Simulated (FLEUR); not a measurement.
# HfS2 (P-3m1) in FLEUR: notebook, part 2 of 2

FLEUR MaX-R8.1 (patched build s14). The steps go on from the part before.

### 3 Equation of state, LDA, 21.77 Å³/atom (volume scaled by 0.94)

Changes to inp.xml since step 2:

```diff
@@ -6,3 +6,3 @@
    <calculationSetup>
-      <cutoffs Kmax="4.32" Gmax="13.4" GmaxXC="13.4" numbands="0"/>
+      <cutoffs Kmax="4.44" Gmax="13.8" GmaxXC="13.8" numbands="0"/>
       <scfLoop itmax="60" minDistance="0.00001" maxIterBroyd="15" imix="Anderson" alpha="0.05" precondParam="0.0" spinf="2.0"/>
@@ -24,3 +24,3 @@
       <xi:include xmlns:xi="http://www.w3.org/2001/XInclude" href="sym.xml"> </xi:include>
-      <bulkLattice scale="1.0">
+      <bulkLattice scale="0.9795861087">
          <bravaisMatrix>
@@ -34,3 +34,3 @@
       <species name="Hafnium (Hf)" element="Hf" atomicNumber="72">
-         <mtSphere radius="2.59" gridPoints="857" logIncrement="0.016"/>
+         <mtSphere radius="2.52" gridPoints="857" logIncrement="0.016"/>
          <atomicCutoffs lmax="10" lnonsphr="8"/>
@@ -49,3 +49,3 @@
       <species name="Sulfur (S)" element="S" atomicNumber="16">
-         <mtSphere radius="1.85" gridPoints="613" logIncrement="0.019"/>
+         <mtSphere radius="1.8" gridPoints="613" logIncrement="0.019"/>
          <atomicCutoffs lmax="7" lnonsphr="5"/>
```

Potentials or basis: all-electron, FLAPW.

Command:

```
$ inpgen -f crystal.txt -profile fastHighL
$ # inp.xml edited to the form shown
$ fleur
```

It took 2 min on 1 thread of Intel Xeon Platinum 8259CL at 2.50GHz (Skylake/Cascade Lake), shared host; peak memory 0.09 GiB.

The run converged. Its results:

* Free energy: -432254.0429 eV
* Band gap on the k mesh: 0.97 eV, indirect (least direct gap 1.72 eV)
* Valence electrons inside the program's atomic spheres: Hf 23.82; S 3.25 (radii Hf 2.52, S 1.8 bohr)

Caveat: the plane-wave cutoff is short for the semicore states, which can make moduli rough; spin-orbit coupling is left out, which moves the levels of the heavy elements; an odd mesh through Γ misses points on the zone boundary, where band edges often lie.

### 4 Equation of state, LDA, 22.23 Å³/atom (volume scaled by 0.96)

Changes to inp.xml since step 3:

```diff
@@ -24,3 +24,3 @@
       <xi:include xmlns:xi="http://www.w3.org/2001/XInclude" href="sym.xml"> </xi:include>
-      <bulkLattice scale="0.9795861087">
+      <bulkLattice scale="0.9864848297">
          <bravaisMatrix>
```

Command:

```
$ inpgen -f crystal.txt -profile fastHighL
$ # inp.xml edited to the form shown
$ fleur
```

Wall time 2.1 min (1 thread of Intel Xeon Platinum 8259CL at 2.50GHz (Skylake/Cascade Lake), shared host); peak memory 0.09 GiB.

The run converged. Its results:

```yaml
Free_energy: -432254.0520 eV
Band_gap_on_the_k_mesh: 1.00 eV, indirect (least direct gap 1.73 eV)
Valence_electrons_inside_the_program's_atomic_spheres: Hf 23.77; S 3.24 (radii Hf 2.52, S 1.8 bohr)
```

Caveat: the plane-wave cutoff is short for the semicore states, which can make moduli rough; spin-orbit coupling is left out, which moves the levels of the heavy elements; an odd mesh through Γ misses points on the zone boundary, where band edges often lie.

### 5 Equation of state, LDA, 23.16 Å³/atom

Changes to inp.xml since step 4:

```diff
@@ -24,3 +24,3 @@
       <xi:include xmlns:xi="http://www.w3.org/2001/XInclude" href="sym.xml"> </xi:include>
-      <bulkLattice scale="0.9864848297">
+      <bulkLattice scale="1.0000000000">
          <bravaisMatrix>
```

Command:

```
$ inpgen -f crystal.txt -profile fastHighL
$ # inp.xml edited to the form shown
$ fleur
```

Run time: 2.2 min. Hardware: 1 thread of Intel Xeon Platinum 8259CL at 2.50GHz (Skylake/Cascade Lake), shared host; peak memory 0.09 GiB.

Results (log left out):

- Free energy: -432254.0164 eV
- Band gap on the k mesh: 1.04 eV, indirect (least direct gap 1.76 eV)
- Valence electrons inside the program's atomic spheres: Hf 23.69; S 3.23 (radii Hf 2.52, S 1.8 bohr)

Caveat: the plane-wave cutoff is short for the semicore states, which can make moduli rough; spin-orbit coupling is left out, which moves the levels of the heavy elements; an odd mesh through Γ misses points on the zone boundary, where band edges often lie.

### 6 Equation of state, LDA, 24.08 Å³/atom (volume scaled by 1.04)

Changes to inp.xml since step 5:

```diff
@@ -24,3 +24,3 @@
       <xi:include xmlns:xi="http://www.w3.org/2001/XInclude" href="sym.xml"> </xi:include>
-      <bulkLattice scale="1.0000000000">
+      <bulkLattice scale="1.0131594038">
          <bravaisMatrix>
```

Potentials or basis: all-electron, FLAPW.

Command:

```
$ inpgen -f crystal.txt -profile fastHighL
$ # inp.xml edited to the form shown
$ fleur
```

Wall time 2.5 min (1 thread of Intel Xeon Platinum 8259CL at 2.50GHz (Skylake/Cascade Lake), shared host); peak memory 0.09 GiB.

The run converged. Its results:

| Item | Value |
| --- | --- |
| Free energy | -432253.9204 eV |
| Band gap on the k mesh | 1.08 eV, indirect (least direct gap 1.77 eV) |
| Valence electrons inside the program's atomic spheres | Hf 23.62; S 3.21 (radii Hf 2.52, S 1.8 bohr) |

Caveat: the plane-wave cutoff is short for the semicore states, which can make moduli rough; spin-orbit coupling is left out, which moves the levels of the heavy elements; an odd mesh through Γ misses points on the zone boundary, where band edges often lie.

### 7 Equation of state, LDA, 24.55 Å³/atom (volume scaled by 1.06)

Changes to inp.xml since step 6:

```diff
@@ -24,3 +24,3 @@
       <xi:include xmlns:xi="http://www.w3.org/2001/XInclude" href="sym.xml"> </xi:include>
-      <bulkLattice scale="1.0131594038">
+      <bulkLattice scale="1.0196128224">
          <bravaisMatrix>
```

Command:

```
$ inpgen -f crystal.txt -profile fastHighL
$ # inp.xml edited to the form shown
$ fleur
```

Wall time 2.7 min (1 thread of Intel Xeon Platinum 8259CL at 2.50GHz (Skylake/Cascade Lake), shared host); peak memory 0.09 GiB.

Results (log left out):

* Free energy: -432253.8535 eV
* Band gap on the k mesh: 1.10 eV, indirect (least direct gap 1.77 eV)
* Valence electrons inside the program's atomic spheres: Hf 23.59; S 3.20 (radii Hf 2.52, S 1.8 bohr)

Caveat: the plane-wave cutoff is short for the semicore states, which can make moduli rough; spin-orbit coupling is left out, which moves the levels of the heavy elements; an odd mesh through Γ misses points on the zone boundary, where band edges often lie.

### 8 Equation of state, LDA

Potentials or basis: all-electron, FLAPW.

This step only gathers the single runs of the series.

Results:

```
Equilibrium volume                        : 22.22 Å³/atom
Bulk modulus at fixed shape and positions : 103 GPa
```

Energy against volume, from the lowest point:
```csv
volume (Å³/atom),energy (meV/atom)
21.768,3.04
22.231,0.00
23.157,11.88
24.084,43.88
24.547,66.19
```

Caveat: the plane-wave cutoff is short for the semicore states, which can make moduli rough; the cell was scaled at fixed shape and fractional positions, which overstates the stiffness of a crystal with free parameters, most of all of layers and chains.

### 9 How close it comes

Step 2. Against the measured gap of HfS2, 1.96 eV (indirect; quoted in “Stress-Tuned Optical Transitions in Layered 1T-MX2 (M=Hf, Zr, Sn; X=S, Se) Crystals”, 2022, pmc:9565717), the calculated 1.02 eV is off by -0.94 eV. Spin-orbit coupling on Hf is left out. The value is that of LDA, without temperature or zero-point motion. Semilocal functionals fall short of measured gaps as a rule. The cell is a database's relaxed one, not the measured one, which moves gaps too.
